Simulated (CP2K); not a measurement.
Crystal: TePd.

```xyz
4
Lattice="4.1521 0.0000 0.0000 -2.0760 3.5958 0.0000 0.0000 0.0000 5.6719" Properties=species:S:1:pos:R:3 pbc="T T T"
Te    2.0761    1.1986    4.2539
Te    0.0000    2.3972    1.4180
Pd    0.0000    0.0000    2.8359
Pd    0.0000    0.0000    0.0000
```

Base run:

```yaml
Program: CP2K 2026.2
Functional: PBE
Potentials_or_basis: POTENTIAL_UZH Te GTH-PBE-q6, Pd GTH-PBE-q18; ccGRB-D basis
Density_cutoff: 7483 eV
k_mesh: 7 × 7 × 5
Occupations: fermi-dirac, width 0.05 eV
Spin: no spin polarisation
```

Its results: band gap on the k mesh none (metal or under the smearing width); pressure 8.9 GPa.

The run is repeated on the same cell with these changes: potentials or basis from POTENTIAL_UZH Te GTH-PBE-q6, Pd GTH-PBE-q18; ccGRB-D basis to POTENTIAL_UZH Te GTH-PBE-q6, Pd GTH-PBE-q18; TZV2P-MOLOPT-PBE-GTH basis; basis sets from Te ccGRB-D-q6, Pd ccGRB-D-q18 to Te TZV2P-MOLOPT-PBE-GTH-q6, Pd TZV2P-MOLOPT-PBE-GTH-q18. What comes out?

Band gap on the k mesh none (metal or under the smearing width); pressure 6.6 GPa.

Caveats: the basis of atomic orbitals isn't converged, which shifts pressures, moduli and gaps.

Of two timed runs behind this (PBE single point; inputs of 4 atoms), the shorter needed 27 s of wall time and the longer 82 s, on one thread of Arm Neoverse V2. Launch command: `OMP_NUM_THREADS=1 cp2k.psmp -i tepd_scf.inp -o tepd_scf.out`. The hosts were shared, so the times are rough.
